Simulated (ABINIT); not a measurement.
Crystal: MnRh.

```
Rh Mn
1.0
     3.04400    0.00000    0.00000
     0.00000    3.04400    0.00000
     0.00000    0.00000    3.04400
Rh Mn
1 1
Direct
  0.50000 0.50000 0.50000
  0.00000 0.00000 0.00000
```

Base run:

- Program: ABINIT 10.8.3 (patched build)
- Functional: PBEsol
- Potentials or basis: JTH PAW PBE v2.0
- Cutoff: 707 eV
- k mesh: 9 × 9 × 9
- Occupations: fermi-dirac, width 0.05 eV
- Spin: collinear spin, ferromagnetic start
- Starting moments: [0.6, 4.0] μB

Its results: band gap on the k mesh none (metal or under the smearing width); pressure -9.7 GPa; net moment 4.08 μB per cell; site moments Rh +0.51; Mn +3.40 μB.

**Question.** The run is repeated on the same cell with these changes: potentials or basis from JTH PAW PBE v2.0 to PseudoDojo NC SR PBEsol v0.4 stringent; cutoff from 707 eV to 1769 eV. What comes out?

**Answer.** Band gap on the k mesh none (metal or under the smearing width); pressure -10.3 GPa; net moment 4.08 μB per cell; site moments Rh +0.51; Mn +3.31 μB.

Caveats: small starting moments can end in a higher magnetic state in this program; the PAW data sets were made with another functional, which shifts forces and pressure a little (some runs).

Run times: of two timed runs behind this (PBEsol single point; inputs of 2 atoms), the shorter took 64 s of wall time and the longer 2.8 min, on one thread of AMD EPYC 9R45 (Zen 5). Launch command: `abinit run.abi > log 2>&1`. The hosts were shared, so the times are rough.
